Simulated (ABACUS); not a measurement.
# NiTe2 (Melonite) (P-3m1) in ABACUS: further runs, part 2 of 2

ABACUS 3.10.1. The steps go on from the part before.

### 3 Equation of state, PBE, collinear spin, ferromagnetic start, 21.88 Å³/atom (volume scaled by 0.96)

INPUT

```
INPUT_PARAMETERS
suffix              NiTe2
calculation         scf
basis_type          lcao
pseudo_dir          ./
orbital_dir         ./
symmetry            1
dft_functional      pbe
ecutwfc             100
pseudo_rcut         10
nspin               2
nbands              31
ks_solver           genelpa
smearing_method     fd
smearing_sigma      0.00367493
scf_thr             1e-07
scf_nmax            100
mixing_type         broyden
mixing_beta         0.4
cal_force           1
cal_stress          1
out_mul             1
```

STRU

```
ATOMIC_SPECIES
Te 127.6000 Te.upf
Ni 58.6934 Ni.upf

NUMERICAL_ORBITAL
Te_confined-atom_8au_2s2p2d.orb
Ni_confined-atom_7au_3s2p2d1f.orb

LATTICE_CONSTANT
1.8897261246

LATTICE_VECTORS
3.8088179276 0.0000000000 0.0000000000
-1.9044089638 3.2985330837 0.0000000000
0.0000000000 0.0000000000 5.2254101431

ATOMIC_POSITIONS
Direct

Te
0.0
2
0.6666666667 0.3333333333 0.7500000000 1 1 1 mag 0
0.3333333333 0.6666666667 0.2500000000 1 1 1 mag 0

Ni
0.0
1
0.0000000000 0.0000000000 0.0000000000 1 1 1 mag 1
```

KPT

```
K_POINTS
0
Gamma
8 8 5 0 0 0
```

Potentials or basis: PseudoDojo NC SR 0.4.1 PBE standard, DZP LCAO (the cutoffs set its grid).

Started as:

```sh
OMP_NUM_THREADS=1 mpirun -np 4 abacus > log
```

Results (log left out):

| Quantity | Value |
| --- | --- |
| Free energy | -10272.5885 eV |
| Pressure | 7.9 GPa |
| Largest force | 0.619 eV/Å |
| Band gap on the k mesh | none (metal or under the smearing width) |
| Net moment | 0.00 μB per cell |
| Absolute moment | 0.00 μB per cell |
| Mulliken charges | Te +0.04; Ni -0.07 e |

Caveat: the atomic orbitals were generated for these runs and aren't a published set; Mulliken charges move with the basis; the basis of atomic orbitals isn't converged, which shifts pressures, moduli and gaps.

### 4 Equation of state, PBE, collinear spin, ferromagnetic start, 22.34 Å³/atom (volume scaled by 0.98)

INPUT is that of step 3.

Edit STRU of step 3 so:

```diff
@@ -12,5 +12,5 @@
 LATTICE_VECTORS
-3.8088179276 0.0000000000 0.0000000000
--1.9044089638 3.2985330837 0.0000000000
-0.0000000000 0.0000000000 5.2254101431
+3.8350864675 0.0000000000 0.0000000000
+-1.9175432338 3.3212823066 0.0000000000
+0.0000000000 0.0000000000 5.2614485932
```

KPT is that of step 3.

Started as:

```sh
OMP_NUM_THREADS=1 mpirun -np 4 abacus > log
```

It converged, with:

- Free energy: -10272.6468 eV
- Pressure: 5.8 GPa
- Largest force: 0.449 eV/Å
- Band gap on the k mesh: none (metal or under the smearing width)
- Net moment: 0.00 μB per cell
- Absolute moment: 0.00 μB per cell
- Mulliken charges: Te +0.03; Ni -0.06 e

Caveat: the atomic orbitals were generated for these runs and aren't a published set; Mulliken charges move with the basis; the basis of atomic orbitals isn't converged, which shifts pressures, moduli and gaps.

### 5 Equation of state, PBE, collinear spin, ferromagnetic start, 22.79 Å³/atom

INPUT is that of step 4.

Edit STRU of step 4 so:

```diff
@@ -12,5 +12,5 @@
 LATTICE_VECTORS
-3.8350864675 0.0000000000 0.0000000000
--1.9175432338 3.3212823066 0.0000000000
-0.0000000000 0.0000000000 5.2614485932
+3.8610000000 0.0000000000 0.0000000000
+-1.9305000000 3.3437240840 0.0000000000
+0.0000000000 0.0000000000 5.2970000000
```

KPT is that of step 4.

Started as:

```sh
OMP_NUM_THREADS=1 mpirun -np 4 abacus > log
```

Results (log left out):

```
Free energy            : -10272.6881 eV
Pressure               : 3.8 GPa
Largest force          : 0.292 eV/Å
Band gap on the k mesh : none (metal or under the smearing width)
Net moment             : 0.00 μB per cell
Absolute moment        : 0.00 μB per cell
Mulliken charges       : Te +0.02; Ni -0.05 e
```

Caveat: the atomic orbitals were generated for these runs and aren't a published set; Mulliken charges move with the basis; the basis of atomic orbitals isn't converged, which shifts pressures, moduli and gaps.

### 6 Equation of state, PBE, collinear spin, ferromagnetic start, 23.25 Å³/atom (volume scaled by 1.02)

INPUT is that of step 5.

Edit STRU of step 5 so:

```diff
@@ -12,5 +12,5 @@
 LATTICE_VECTORS
-3.8610000000 0.0000000000 0.0000000000
--1.9305000000 3.3437240840 0.0000000000
-0.0000000000 0.0000000000 5.2970000000
+3.8865702816 0.0000000000 0.0000000000
+-1.9432851408 3.3658685975 0.0000000000
+0.0000000000 0.0000000000 5.3320804925
```

KPT is that of step 5.

Potentials or basis: PseudoDojo NC SR 0.4.1 PBE standard, DZP LCAO (the cutoffs set its grid).

Started as:

```sh
OMP_NUM_THREADS=1 mpirun -np 4 abacus > log
```

Hardware: 4 MPI ranks of AMD EPYC 7B13 (Zen 3), shared host.

It converged, with:

```yaml
Free_energy: -10272.7135 eV
Pressure: 2.1 GPa
Largest_force: 0.147 eV/Å
Band_gap_on_the_k_mesh: none (metal or under the smearing width)
Net_moment: 0.00 μB per cell
Absolute_moment: 0.00 μB per cell
Mulliken_charges: Te +0.02; Ni -0.03 e
```

Caveat: the atomic orbitals were generated for these runs and aren't a published set; Mulliken charges move with the basis; the basis of atomic orbitals isn't converged, which shifts pressures, moduli and gaps.

### 7 Equation of state, PBE, collinear spin, ferromagnetic start, 23.71 Å³/atom (volume scaled by 1.04)

INPUT is that of step 6.

Edit STRU of step 6 so:

```diff
@@ -12,5 +12,5 @@
 LATTICE_VECTORS
-3.8865702816 0.0000000000 0.0000000000
--1.9432851408 3.3658685975 0.0000000000
-0.0000000000 0.0000000000 5.3320804925
+3.9118084581 0.0000000000 0.0000000000
+-1.9559042291 3.3877254995 0.0000000000
+0.0000000000 0.0000000000 5.3667053620
```

KPT is that of step 6.

Started as:

```sh
OMP_NUM_THREADS=1 mpirun -np 4 abacus > log
```

Results (log left out):

```yaml
Free_energy: -10272.7247 eV
Pressure: 0.6 GPa
Largest_force: 0.014 eV/Å
Band_gap_on_the_k_mesh: none (metal or under the smearing width)
Net_moment: 0.00 μB per cell
Absolute_moment: 0.00 μB per cell
Mulliken_charges: Te +0.01; Ni -0.02 e
```

Caveat: the atomic orbitals were generated for these runs and aren't a published set; Mulliken charges move with the basis; the basis of atomic orbitals isn't converged, which shifts pressures, moduli and gaps.

### 8 Equation of state, PBE, collinear spin, ferromagnetic start, 24.16 Å³/atom (volume scaled by 1.06)

INPUT is that of step 7.

Edit STRU of step 7 so:

```diff
@@ -12,5 +12,5 @@
 LATTICE_VECTORS
-3.9118084581 0.0000000000 0.0000000000
--1.9559042291 3.3877254995 0.0000000000
-0.0000000000 0.0000000000 5.3667053620
+3.9367251074 0.0000000000 0.0000000000
+-1.9683625537 3.4093039507 0.0000000000
+0.0000000000 0.0000000000 5.4008891204
```

KPT is that of step 7.

Started as:

```sh
OMP_NUM_THREADS=1 mpirun -np 4 abacus > log
```

Hardware: 4 MPI ranks of AMD EPYC 7B13 (Zen 3), shared host.

It converged, with:

- Free energy: -10272.7235 eV
- Pressure: -0.8 GPa
- Largest force: 0.108 eV/Å
- Band gap on the k mesh: none (metal or under the smearing width)
- Net moment: 0.00 μB per cell
- Absolute moment: 0.00 μB per cell
- Mulliken charges: Te +0.00; Ni -0.01 e

Caveat: the atomic orbitals were generated for these runs and aren't a published set; Mulliken charges move with the basis; the basis of atomic orbitals isn't converged, which shifts pressures, moduli and gaps.

### 9 Equation of state, PBE, collinear spin, ferromagnetic start

Potentials or basis: PseudoDojo NC SR 0.4.1 PBE standard, DZP LCAO (the cutoffs set its grid).

This step only gathers the single runs of the series.

What came out:

* Equilibrium volume: 23.88 Å³/atom
* Bulk modulus at fixed shape and positions: 75 GPa
* Pressure derivative of the bulk modulus: 4.3

Energy against volume, from the lowest point:
```
volume (Å³/atom)  energy (meV/atom)
          21.427              71.24
          21.883              45.38
          22.339              25.97
          22.795              12.20
          23.251               3.73
          23.707               0.00
          24.163               0.39
```

Caveat: the atomic orbitals were generated for these runs and aren't a published set; the cell was scaled at fixed shape and fractional positions, which overstates the stiffness of a crystal with free parameters, most of all of layers and chains; the basis of atomic orbitals isn't converged, which shifts pressures, moduli and gaps. The run has no spin-orbit coupling, so splittings on Te are missing.
